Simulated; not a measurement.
FeNi (Tetrataenite) under changes of volume

One of the cells (11.491 Å³/atom); the others are scaled copies at fixed shape and fractional positions:

```
Ni Fe
1.0
     2.53300    0.00000    0.00000
     0.00000    2.53300    0.00000
     0.00000    0.00000    3.58200
Ni Fe
1 1
Cartesian
  1.2665 1.2665 1.7910
  0.0000 0.0000 0.0000
```

| Item | Value |
| --- | --- |
| Program | unnamed code |
| Functional | PBEsol |
| Potentials or basis | all-electron LAPW, scalar-relativistic |
| Cutoff | 321 eV (chosen from the basis error) |
| Basis error allowed | 0.0005 eV/atom |
| k mesh | 10 × 10 × 8 |
| Occupations | fermi-dirac, width 0.05 eV |
| Spin | collinear spin, ferromagnetic start |
| Starting moments | [1.0, 3.0] μB |

```csv
volume (Å³/atom),energy over the lowest point (meV/atom),pressure (GPa),moment (μB per cell)
10.802,0.00,0.1,3.25
11.032,?,?,?
11.261,12.08,-8.2,3.29
11.491,26.51,-11.6,3.31
11.721,45.55,-14.6,3.34
11.951,68.55,-17.2,3.37
12.181,94.99,-19.5,3.40
```

Question: What does the run at 11.032 Å³/atom give?

Answer: Energy over the lowest point 3.00 meV/atom; pressure -4.3 GPa; moment 3.27 μB per cell.

Worked out: A Birch-Murnaghan fit of order 3 (a polynomial in V^(-2/3)) to the other rows has its minimum at 10.81 Å³/atom with B0 = V·E''(V) = 230 GPa and B' = 5.7 at fixed shape and positions, which overstates the stiffness. It gives 3.00 meV/atom at 11.032 Å³/atom, against the run's 3.00, and -dE/dV = -4.3 GPa, against -4.3. A parabola through the other rows of the moment, of slope 0.0846 μB per Å³/atom there, gives 3.27 μB, against the run's 3.27.

Energies are extrapolated to zero smearing.

Time and hardware: 7 timed runs behind this (PBEsol single point; inputs of 2 atoms) needed 39 to 41 s of wall time each (median 39 s), on 2 threads of Arm Neoverse V1. Launch command: `dft run input.yaml --threads 2 --pin off --max-ram 6144MiB --backend cpu --events-out ev --progress --plain --runs-dir out`. The hosts were shared, so the times are rough. The program was a development build.
